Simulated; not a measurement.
# H interstitial in AlP

All numbers below come from an electronic-structure code, DFT PBE, scalar-relativistic, plane waves, PAW. (420 eV cutoff, 2×2×2 k-mesh, shifted by half a step, Gaussian smearing of 0.01 eV, collinear spin in charge 0 alone)

Host crystal, relaxed:

```xyz
4
Lattice="3.8876 0.0000 0.0000 -1.9438 3.3668 0.0000 0.0000 0.0000 6.3808" Properties=species:S:1:pos:R:3 pbc="T T T"
Al    0.0000    2.2445    0.0003
Al    1.9438    1.1223    3.1907
P     0.0000    2.2445    2.3925
P     1.9438    1.1223    5.5829
```

Supercell of 48 atoms, rows in host cell vectors: -2 0 -1; 2 2 -1; 0 -2 -1. Atoms relax at the host's cell, keeping the symmetry that the supercell leaves at the site. The cell is small, so energies carry finite-size errors of tenths of an eV. The host's Kohn–Sham gap is 1.96 eV. Atoms are taken from and returned to the elements' standard states. Charged cells are corrected for image charges with the computed static dielectric tensor (mean 10.5) and aligned with the host's potential at far atoms (alignment terms reach 0.05 eV). No band-filling term is added, and the Fermi level counts from the host's valence band top.

Defect: H interstitial set at (0.000, 0.000, 0.179) of the host cell. In charges +1, 0 some atom moved by up to 1.8 Å, so the relaxed defect can differ in kind from the start. Before relaxation its nearest neighbours are 3 Al at 2.52 Å, 3 P at 2.57 Å, 3 P at 2.96 Å.

```json
{"charge": "+1", "E_f at the valence band top (eV)": "1.59", "over the neutral state (eV)": "-0.38", "moment (μB)": "0.00", "largest move (Å)": "1.79", "atoms near the site": "3 P at 2.18 Å, 3 Al at 2.41 Å"}
{"charge": "0", "E_f at the valence band top (eV)": "1.97", "over the neutral state (eV)": "0.00", "moment (μB)": "1.00", "largest move (Å)": "0.74", "atoms near the site": "3 Al at 2.21 Å, 3 P at 2.59 Å"}
{"charge": "-1", "E_f at the valence band top (eV)": "2.26", "over the neutral state (eV)": "0.30", "moment (μB)": "0.00", "largest move (Å)": "0.49", "atoms near the site": "3 Al at 2.04 Å"}
```

Among the charges computed the stable one is +1 at the valence band top, changing to -1 at 0.34 eV. Other sites of the defect weren't tried.

Time and hardware: 7 of the runs behind this took 1.9 s to 3.8 min of wall time each (median 5.6 s), on 1 to 4 threads of Arm Neoverse V1 or Intel Xeon 6975P-C (Granite Rapids), where recorded. Of these: PBE single point (48 atoms), 4.6 s on 4 threads; PBE relaxation (3 runs, 49 atoms), 85 s to 3.8 min each on 4 threads. Launch command of the longest: `dft run input.yaml --threads 4 --pin off --max-ram 6144MiB --backend cpu --events-out ev --progress --plain --runs-dir out`. This isn't a like-for-like benchmark. Some machines were shared with other jobs. The program was a development build.
